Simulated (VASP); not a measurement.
Wanted: the native input for a VASP 6.6.1 run.

- Task: single point
- Functional: PBEsol
- Potentials or basis: VASP PAW PBE potentials, release 64 (Ga_d, Se, S)
- Cutoff: 520 eV
- k mesh: 6 × 6 × 1
- Occupations: gaussian, width 0.1 eV
- Spin: no spin polarisation
- Dipole correction: no
- Further INCAR settings: ALGO = Normal; EDIFF = 1e-06; NBANDS = 48

The structure of Ga2SeS lies in POSCAR:

```
Ga2SeS
1.0
    3.7271946827      0.0000000000      0.0000000000
   -1.8635973413      3.2278452800      0.0000000000
    0.0000000000      0.0000000000     16.2734940003
Ga Se S
4 2 2
Direct
    0.3333333300      0.6666666700      0.3227370000
    0.6666666700      0.3333333300      0.6772630000
    0.6666666700      0.3333333300      0.8292260000
    0.3333333300      0.6666666700      0.1707740000
    0.6666666700      0.3333333300      0.3969800000
    0.3333333300      0.6666666700      0.6030200000
    0.3333333300      0.6666666700      0.8926420000
    0.6666666700      0.3333333300      0.1073580000
```

The cell comes from a database or a generator and needn't be the stable form of this composition.

The input as run:

INCAR

```
SYSTEM = Ga2SeS
PREC     = Accurate       ! precision mode
ENCUT    = 520            ! plane-wave cutoff, eV
EDIFF    = 1E-6           ! SCF threshold, eV
ISMEAR   = 0              ! smearing method
SIGMA    = 0.1            ! smearing width, eV
LREAL    = .FALSE.        ! projectors in reciprocal space
LASPH    = .TRUE.         ! aspherical terms in the spheres
NELM     = 100            ! most SCF steps
ALGO     = Normal         ! electronic algorithm
ISIF     = 2              ! what is computed and relaxed
LWAVE    = .FALSE.        ! write WAVECAR
LCHARG   = .TRUE.         ! write CHGCAR
GGA      = PS             ! functional
LELF     = .TRUE.         ! ELF
LVHAR    = .TRUE.       
NBANDS   = 48             ! bands
```

KPOINTS

```
regular mesh
0
G
  6 6 1
  0 0 0
```

Potentials or basis: VASP PAW PBE potentials, release 64 (Ga_d, Se, S).

The run is started by

```bash
$ cat potpaw_PBE.64/Ga_d/POTCAR potpaw_PBE.64/Se/POTCAR potpaw_PBE.64/S/POTCAR > POTCAR
$ mpirun -np 1 vasp_std > vasp.out
```

It gave:

- Pressure: -2.3 GPa
- Largest force: 0.227 eV/Å
- Band gap on the k mesh: 1.07 eV, direct

Caveat: the PAW data sets were made with another functional, which shifts forces and pressure a little; an odd mesh through Γ misses points on the zone boundary, where band edges often lie; this functional lacks dispersion, which binds the layers, so the pressure and a relaxed spacing across them are unreliable.

It took 66 s on 1 thread of Intel(R) Xeon(R) Platinum 8375C CPU @ 2.90GHz (Ice Lake), on a shared host, peak memory 0.32 GiB.
